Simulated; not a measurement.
**Structures of BaGe2: which is lowest?**

Plane-wave DFT with scalar-relativistic PAW potentials, cutoff 420 eV, Γ-centred meshes chosen by cell and gap, Gaussian smearing with energies taken to zero width. Every cell was relaxed (cell and atoms) in a run of its own, within the symmetry of its start. Functional: PBEsol.

Relaxed structures (starts from databases or built by putting these elements on another compound's sites):
A. I4/mmm, 3 atoms in the computed cell, a = 4.665 Å, c = 8.724 Å; sites (symmetry × multiplicity) Ba 4/mmm × 2, Ge 4mm × 4; start: built
B. I4_1/amd, 6 atoms in the computed cell, a = 4.718 Å, c = 14.610 Å; sites (symmetry × multiplicity) Ba -4m2 × 4, Ge 2mm. × 8; start: database

Problem. Rank them by energy. Could pressure change the order?

Solution.
| structure | group | E − E(lowest) (meV/atom) | V (Å³/atom) | gap on mesh (eV) |
| --- | --- | --- | --- | --- |
| B | I4_1/amd | 0.0 | 27.10 | 0.00 |
| A | I4/mmm | 396 | 31.64 | 0.00 |

B is lowest, 396 meV/atom under A. The lowest is also the densest of these, so pressure wouldn't bring one of the others in at first order. Other structures may lie lower than all of these, and vibrations aren't counted.

Spin-orbit coupling is left out, which matters for the bands of heavy elements.

Of two timed runs behind this (PBEsol cell relaxation; inputs of 3 to 6 atoms), the shorter needed 61 s of wall time and the longer 3.3 min, on one thread of Arm Neoverse V2 or Intel Xeon Platinum 8259CL (Skylake/Cascade Lake). The hosts were shared with other jobs. The program was a development build.
